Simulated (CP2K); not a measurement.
# SnS (Pnma) in CP2K: settings compared, part 2 of 4

CP2K 2026.2. Earlier steps stand in the parts before.

## (3) Band structure, LDA

The input, sns_bands.inp:

```
&GLOBAL
  PROJECT sns_bands
  RUN_TYPE ENERGY_FORCE
  PRINT_LEVEL LOW
&END GLOBAL
&FORCE_EVAL
  METHOD QS
  STRESS_TENSOR ANALYTICAL
  &DFT
    BASIS_SET_FILE_NAME BASIS_MOLOPT_UZH
    POTENTIAL_FILE_NAME GTH_POTENTIALS
    &MGRID
      CUTOFF 450
      REL_CUTOFF 60
      NGRIDS 4
    &END MGRID
    &QS
      METHOD GPW
      EPS_DEFAULT 1.0E-9
    &END QS
    &KPOINTS
      SCHEME MONKHORST-PACK 3 7 6
      GAMMA_CENTERED T
      SYMMETRY T
      SYMMETRY_BACKEND SPGLIB
    &END KPOINTS
    &SCF
      SCF_GUESS ATOMIC
      EPS_SCF 1.0E-6
      MAX_SCF 100
      ADDED_MOS 22
      CHOLESKY OFF
      EPS_EIGVAL 1.0E-7
      &DIAGONALIZATION ON
        ALGORITHM STANDARD
      &END DIAGONALIZATION
      &MIXING ON
        METHOD BROYDEN_MIXING
        ALPHA 0.4
        BETA 1.5
        NBUFFER 8
      &END MIXING
      &SMEAR ON
        METHOD FERMI_DIRAC
        ELECTRONIC_TEMPERATURE [K] 580.226
      &END SMEAR
    &END SCF
    &XC
      &XC_FUNCTIONAL
        &LDA_X
        &END LDA_X
        &LDA_C_PW
        &END LDA_C_PW
      &END XC_FUNCTIONAL
    &END XC
    &PRINT
      &KPOINTS ON
      &END KPOINTS
      &MULLIKEN ON
      &END MULLIKEN
      &MO ON
        ENERGIES T
        OCCUPATION_NUMBERS T
        &EACH
          QS_SCF 0
        &END EACH
        ADD_LAST NUMERIC
      &END MO
      &BAND_STRUCTURE
        FILE_NAME bands.bs
        ADDED_MOS 6
        &KPOINT_SET
          UNITS B_VECTOR
          NPOINTS 8
          SPECIAL_POINT GAMMA 0.00000000 0.00000000 0.00000000
          SPECIAL_POINT X 0.00000000 0.50000000 0.00000000
          SPECIAL_POINT S 0.00000000 0.50000000 0.50000000
          SPECIAL_POINT Y 0.00000000 0.00000000 0.50000000
          SPECIAL_POINT GAMMA 0.00000000 0.00000000 0.00000000
          SPECIAL_POINT Z 0.50000000 0.00000000 0.00000000
          SPECIAL_POINT U 0.50000000 0.50000000 0.00000000
          SPECIAL_POINT R 0.50000000 0.50000000 0.50000000
          SPECIAL_POINT T 0.50000000 0.00000000 0.50000000
          SPECIAL_POINT Z 0.50000000 0.00000000 0.00000000
        &END KPOINT_SET
        &KPOINT_SET
          UNITS B_VECTOR
          NPOINTS 8
          SPECIAL_POINT Y 0.00000000 0.00000000 0.50000000
          SPECIAL_POINT T 0.50000000 0.00000000 0.50000000
        &END KPOINT_SET
        &KPOINT_SET
          UNITS B_VECTOR
          NPOINTS 8
          SPECIAL_POINT U 0.50000000 0.50000000 0.00000000
          SPECIAL_POINT X 0.00000000 0.50000000 0.00000000
        &END KPOINT_SET
        &KPOINT_SET
          UNITS B_VECTOR
          NPOINTS 8
          SPECIAL_POINT S 0.00000000 0.50000000 0.50000000
          SPECIAL_POINT R 0.50000000 0.50000000 0.50000000
        &END KPOINT_SET
      &END BAND_STRUCTURE
    &END PRINT
  &END DFT
  &SUBSYS
    &CELL
      A 11.2000000000 0.0000000000 0.0000000000
      B 0.0000000000 3.9870000000 0.0000000000
      C 0.0000000000 0.0000000000 4.3340000000
      PERIODIC XYZ
    &END CELL
    &COORD
      SCALED
      Sn  0.8806000000 0.7500000000 0.8802000000
      Sn  0.6194000000 0.2500000000 0.3802000000
      Sn  0.3806000000 0.7500000000 0.6198000000
      Sn  0.1194000000 0.2500000000 0.1198000000
      S   0.1492000000 0.7500000000 0.5207000000
      S   0.3508000000 0.2500000000 0.0207000000
      S   0.6492000000 0.7500000000 0.9793000000
      S   0.8508000000 0.2500000000 0.4793000000
    &END COORD
    &KIND Sn
      BASIS_SET TZVP-MOLOPT-PBE-GTH-q4
      POTENTIAL GTH-PADE-q4
    &END KIND
    &KIND S
      BASIS_SET TZVP-MOLOPT-PBE-GTH-q6
      POTENTIAL GTH-PADE-q6
    &END KIND
    &PRINT
      &ATOMIC_COORDINATES ON
      &END ATOMIC_COORDINATES
      &CELL ON
      &END CELL
      &SYMMETRY ON
      &END SYMMETRY
    &END PRINT
  &END SUBSYS
  &PRINT
    &FORCES ON
    &END FORCES
    &STRESS_TENSOR ON
    &END STRESS_TENSOR
  &END PRINT
&END FORCE_EVAL
```

Potentials or basis: GTH_POTENTIALS Sn GTH-PADE-q4, S GTH-PADE-q6; TZVP-MOLOPT-PBE-GTH basis.

On the command line:

```console
> OMP_NUM_THREADS=1 mpirun -n 3 cp2k.psmp -i sns_bands.inp -o sns_bands.out
```

sns_bands.out:

```text

 CP2K| version string:                                       CP2K version 2026.2
 CP2K| Input file name                                             sns_bands.inp

 GLOBAL| Force Environment number                                              1
 GLOBAL| Basis set file name                                    BASIS_MOLOPT_UZH
 GLOBAL| Potential file name                                      GTH_POTENTIALS
 GLOBAL| MM Potential file name                                     MM_POTENTIAL
 GLOBAL| Coordinate file name                                      __STD_INPUT__
 GLOBAL| Method name                                                        CP2K
 GLOBAL| Project name                                                  sns_bands
 GLOBAL| Run type                                                   ENERGY_FORCE
 GLOBAL| FFT library                                                       FFTW3
 GLOBAL| Diagonalization library                                       ScaLAPACK
 GLOBAL| Cholesky decomposition library                                ScaLAPACK
 GLOBAL| DGEMM library                                                      BLAS
 GLOBAL| Direct generalized diagonalization requested                          F
 GLOBAL| Matrix multiplication library                                 ScaLAPACK
 GLOBAL| Global print level                                                  LOW
 GLOBAL| Total number of message passing processes                             3
 GLOBAL| Number of threads for this process                                    1
 GLOBAL| CPU model name                          Intel(R) Xeon(R) Platinum 8488C

 CELL| Volume [angstrom^3]:                                           193.532170
 CELL| Vector a [angstrom]:      11.200     0.000     0.000   |a| =    11.200000
 CELL| Vector b [angstrom]:       0.000     3.987     0.000   |b| =     3.987000
 CELL| Vector c [angstrom]:       0.000     0.000     4.334   |c| =     4.334000
 CELL| Angle (b,c), alpha [degree]:                                    90.000000
 CELL| Angle (a,c), beta  [degree]:                                    90.000000
 CELL| Angle (a,b), gamma [degree]:                                    90.000000
 CELL| Numerically orthorhombic:                                             YES
 CELL| Periodicity                                                           XYZ

 CELL_REF| Volume [angstrom^3]:                                       193.532170
 CELL_REF| Vector a [angstrom    11.200     0.000     0.000   |a| =    11.200000
 CELL_REF| Vector b [angstrom     0.000     3.987     0.000   |b| =     3.987000
 CELL_REF| Vector c [angstrom     0.000     0.000     4.334   |c| =     4.334000
[... 851 lines left out ...]

 !-----------------------------------------------------------------------------!

 KPOINTS| Band Structure Calculation
 KPOINTS| Number of k-point sets                                               4
 KPOINTS| Number of added MOs/bands                                            6
 KPOINTS| Number of k-points in set    1                                      73
 KPOINTS| In units of b-vector [2pi/Bohr]
 KPOINTS| Special point     1       GAMMA     0.000000     0.000000     0.000000
 KPOINTS| Special point     2           X     0.000000     0.500000     0.000000
 KPOINTS| Special point     3           S     0.000000     0.500000     0.500000
 KPOINTS| Special point     4           Y     0.000000     0.000000     0.500000
 KPOINTS| Special point     5       GAMMA     0.000000     0.000000     0.000000
 KPOINTS| Special point     6           Z     0.500000     0.000000     0.000000
 KPOINTS| Special point     7           U     0.500000     0.500000     0.000000
 KPOINTS| Special point     8           R     0.500000     0.500000     0.500000
 KPOINTS| Special point     9           T     0.500000     0.000000     0.500000
 KPOINTS| Special point    10           Z     0.500000     0.000000     0.000000
 KPOINTS| Number of k-points in set    2                                       9
 KPOINTS| In units of b-vector [2pi/Bohr]
 KPOINTS| Special point     1           Y     0.000000     0.000000     0.500000
 KPOINTS| Special point     2           T     0.500000     0.000000     0.500000
 KPOINTS| Number of k-points in set    3                                       9
 KPOINTS| In units of b-vector [2pi/Bohr]
 KPOINTS| Special point     1           U     0.500000     0.500000     0.000000
 KPOINTS| Special point     2           X     0.000000     0.500000     0.000000
 KPOINTS| Number of k-points in set    4                                       9
 KPOINTS| In units of b-vector [2pi/Bohr]
 KPOINTS| Special point     1           S     0.000000     0.500000     0.500000
 KPOINTS| Special point     2           R     0.500000     0.500000     0.500000

 ENERGY| Total FORCE_EVAL ( QS ) energy [hartree]            -55.337983173654727

 FORCES| Atomic forces [hartree/bohr]
 FORCES|   Atom     x               y               z               |f|
 FORCES|      1 -1.34829580E-03  1.43355773E-08 -1.27729466E-03   1.85725152E-03
 FORCES|      2  1.34828592E-03 -1.45865381E-08 -1.27729244E-03   1.85724283E-03
 FORCES|      3 -1.34828682E-03  1.51189679E-08  1.27729252E-03   1.85724353E-03
 FORCES|      4  1.34830547E-03 -1.53608319E-08  1.27729135E-03   1.85725627E-03
 FORCES|      5 -1.41126855E-04 -7.21206010E-08 -7.39508555E-04   7.52854366E-04
 FORCES|      6  1.41160026E-04  7.23716332E-08 -7.39502881E-04   7.52855012E-04
 FORCES|      7 -1.41176331E-04 -7.03053379E-08  7.39510274E-04   7.52865332E-04
 FORCES|      8  1.41134479E-04  7.05566129E-08  7.39504434E-04   7.52851747E-04
 FORCES| Sum     9.06323211E-11  9.48247394E-12  4.40198711E-11
 FORCES| Total atomic force                                       1.01202194E-10

 STRESS| Analytical stress tensor [bar]
 STRESS|                        x                   y                   z
 STRESS|      x       -2.07246239185E+04   3.68995183401E-03   7.16752220143E-03
 STRESS|      y        3.68995183401E-03  -2.27107976236E+04   8.26040455525E-06
 STRESS|      z        7.16752220143E-03   8.26040455525E-06  -2.19578186258E+04
 STRESS| 1/3 Trace                                            -2.17977467226E+04
 STRESS| Determinant                                          -1.03349466491E+13

 STRESS| Eigenvectors and eigenvalues of the analytical stress tensor [bar]
 STRESS|                        1                   2                   3
 STRESS| Eigenvalues  -2.27107976236E+04  -2.19578186258E+04  -2.07246239184E+04
 STRESS|      x          -0.000001857819     -0.000005812158      0.999999999981
 STRESS|      y           0.999999999998      0.000000010942      0.000001857819
 STRESS|      z          -0.000000010953      0.999999999983      0.000005812158
```

Wall time 27 s (3 MPI ranks of Intel Xeon Platinum 8488C (Sapphire Rapids), shared host).

Results:

| Item | Value |
| --- | --- |
| Free energy | -1505.8231 eV |
| Pressure | -2.2 GPa |
| Largest force | 0.096 eV/Å |
| Band gap on the k mesh | 0.94 eV, indirect (least direct gap 0.96 eV) |
| Band gap along the path | 0.75 eV, indirect (least direct gap 0.84 eV) |
| Mulliken charges | Sn +0.53; S -0.53 e |

Forces in eV/Å, atoms in the order of the input:
```
Sn  -0.069  0.000 -0.066
Sn   0.069  0.000 -0.066
Sn  -0.069  0.000  0.066
Sn   0.069  0.000  0.066
S   -0.007  0.000 -0.038
S    0.007  0.000 -0.038
S   -0.007  0.000  0.038
S    0.007  0.000  0.038
```

Stress tensor (GPa, compression positive):
```
-2.07  0.00  0.00
 0.00 -2.27  0.00
 0.00  0.00 -2.20
```

Levels at the corners of the path, in eV from the valence-band top:
```tsv
point	band 16	band 17	band 18	band 19	band 20	band 21	band 22	band 23	band 24	band 25
Γ	-2.04	-1.83	-1.16	-0.72	-0.46	0.87	3.06	3.28	3.28	3.40
X	-2.03	-1.00	-1.00	-0.93	-0.93	1.27	1.27	1.63	1.63	2.19
S	-3.35	-2.38	-2.38	-1.42	-1.42	2.81	2.81	3.09	3.09	4.90
Y	-1.74	-0.94	-0.94	-0.12	-0.12	1.47	1.47	1.97	1.97	2.18
Γ	-2.04	-1.83	-1.16	-0.72	-0.46	0.87	3.06	3.28	3.28	3.40
Z	-2.20	-2.06	-2.06	-0.54	-0.54	2.66	2.66	2.94	2.94	4.10
U	-2.34	-1.09	-1.09	-1.09	-1.09	1.65	1.65	1.65	1.65	2.62
R	-3.89	-1.61	-1.61	-1.61	-1.61	2.74	2.74	2.74	2.74	4.65
T	-2.14	-0.72	-0.72	-0.08	-0.08	1.44	1.44	1.93	1.93	2.22
Z	-2.20	-2.06	-2.06	-0.54	-0.54	2.66	2.66	2.94	2.94	4.10
Y	-1.74	-0.94	-0.94	-0.12	-0.12	1.47	1.47	1.97	1.97	2.18
T	-2.14	-0.72	-0.72	-0.08	-0.08	1.44	1.44	1.93	1.93	2.22
U	-2.34	-1.09	-1.09	-1.09	-1.09	1.65	1.65	1.65	1.65	2.62
X	-2.03	-1.00	-1.00	-0.93	-0.93	1.27	1.27	1.63	1.63	2.19
S	-3.35	-2.38	-2.38	-1.42	-1.42	2.81	2.81	3.09	3.09	4.90
R	-3.89	-1.61	-1.61	-1.61	-1.61	2.74	2.74	2.74	2.74	4.65
```

Caveat: Mulliken charges move with the basis; spin-orbit coupling is left out, which moves the levels of the heavy elements; the mesh misses the band edges, which the band path finds closer together; the basis of atomic orbitals isn't converged, which shifts pressures, moduli and gaps.

[end of part 2 of 4]
